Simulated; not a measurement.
Mg₃H₂S₂O₁₀ — 17O NMR of the central transition

Cell: a computed structure from the Materials Project (it need not be an observed phase), taken as it stands.

Space group C2/m (No. 12); a = 13.9204, b = 5.5667, c = 5.1628 Å, β = 111.52°.

```csv
site,Wyckoff,site symmetry,x,y,z
Mg1,2b,2/m,0.5000,0.0000,0.0000
Mg2,4f,-1,0.2500,0.7500,0.5000
H,4i,m,0.3966,0.0000,0.4806
S,4i,m,0.1229,0.0000,0.8802
O8,4i,m,0.3681,0.0000,0.6275
O10,4i,m,0.1935,0.0000,0.1822
O11,8j,1,0.4384,0.7219,0.1790
O13,4i,m,0.1899,0.0000,0.7095
```

One atom of each set is listed; the run and its k-mesh use a cell of 17 atoms with edges of 7.50, 7.50, 5.16 Å.

Method: Kohn–Sham DFT, r2SCAN, plane waves and PAW, scalar-relativistic, 500 eV cutoff, Γ-centred 4×4×4 k-points, Fermi–Dirac smearing 0.02 eV.

17O has I = 5/2 and Q = -25.58 mb (Pyykkö 2018); at 14.1 T its Larmor frequency is ν₀ = 81.4 MHz. Only the quadrupole interaction is simulated: positions count from each site's isotropic chemical shift, and shift anisotropy, dipolar and J coupling are left out.

Question: Simulate the second-order pattern (static powder, Gaussian broadening 2 kHz) of site O13 (1 S at 1.50 Å, 2 Mg at 2.11 Å).

Answer: The calculation gives C_Q = -9.11 MHz and η = 0.14, so ν_Q = 1.37 MHz and the centre of gravity lies at -75.6 ppm (-6.15 kHz).

offset (kHz), height and a bar:
```
   -25.23          1 
   -23.50         25 #######
   -21.77         62 ###################
   -20.04         77 #######################
   -18.31        100 ##############################
   -16.58         97 #############################
   -14.85         73 ######################
   -13.12         63 ###################
   -11.39         57 #################
    -9.66         54 ################
    -7.93         51 ###############
    -6.20         50 ###############
    -4.47         49 ##############
    -2.74         48 ##############
    -1.01         47 ##############
     0.72         41 ############
     2.45         40 ############
     4.18         43 #############
     5.91         49 ##############
     7.63         60 ##################
     9.36         86 ##########################
    11.09         87 ##########################
    12.82         29 ########
    14.55          1
```

At O13 V_zz points along its shortest bond, to S (within 1°).

At this cell the principal stresses reach 5 GPa in size with r2SCAN, which can matter for small gradients. The largest force is 0.5 eV/Å, so the atoms aren't at the calculated equilibrium and relaxing them would move these values.

The run behind this (17 atoms in its input) took 60 s of wall time on one thread of Arm Neoverse V1. The command was `dft run input.yaml --threads 1 --pin off --max-ram 2560MiB --backend cpu --events-out ev --progress --plain --runs-dir out`. The host was shared, so the time is rough. The program was a development build.
